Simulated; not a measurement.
**Bands of MnPd**

```xyz
2
Lattice="3.0011 0.0000 0.0000 0.0000 3.0011 0.0000 0.0000 0.0000 3.3435" Properties=species:S:1:pos:R:3 pbc="T T T"
Mn    0.0000    0.0000    0.0000
Pd    1.5005    1.5005    1.6717
```

Atom numbers follow the list: Mn1, Pd2.

The conventional cell has a = 3.001 Å, b = 3.001 Å, c = 3.343 Å, α = 90.00°, β = 90.00°, γ = 90.00°. Mn (atom 1) has 8 Pd at 2.70 Å and 4 Mn at 3.00 Å as nearest neighbours. Around Pd (atom 2) lie 8 Mn at 2.70 Å and 4 Pd at 3.00 Å.

Structure from Materials Project entry mp-238 (possibly hypothetical), not relaxed further.

Other magnetic orders may lie lower; this is the state that the run reached.

Level of theory: DFT, PBE, all-electron LAPW, scalar-relativistic.

Sampling and basis: a Γ-centred 14×14×12 k mesh, Fermi–Dirac smearing of 0.03 eV, basis error target 0.5 meV/atom, spin-polarised from start moments Mn1 4 μB, ending with a cell moment of 4.43 μB.

Points in fractions of the reciprocal vectors of this cell: Γ (0, 0, 0), X (0, 0.5, 0), M (0.5, 0.5, 0), Z (0, 0, 0.5), R (0, 0.5, 0.5), A (0.5, 0.5, 0.5). The path joins them by straight lines in the order Γ–X–M–Γ–Z–R–A–Z–X; legs that retrace an earlier one aren't tabulated. Energies are in eV from the Fermi level.

(1) List the spin-down levels at R between -14 and 7 eV.

(2) List the spin-up levels at Γ between -14 and 7 eV.

(3) List the spin-up levels at X between -14 and 7 eV.

(4) What is the band gap?

Answers

(1) -5.10, -4.51, -3.19, -3.04, -1.62, -0.01, 0.10, 0.19, 1.21, 2.23, 2.36, 2.45, 6.79.

(2) -8.05, -5.47, -5.39, -3.42 (×2), -2.88, -2.23, -1.64, -0.98, -0.80 (×2), 5.46.

(3) -5.02, -4.46, -4.00, -3.55, -3.27, -2.99, -2.78, -2.45, -2.31, -2.00, -0.48, 0.05.

(4) none: bands cross the Fermi level, a metal.

Cost: the run behind this (2 atoms in its input) needed 3.4 min on one thread (processor not recorded). The program was a development build.
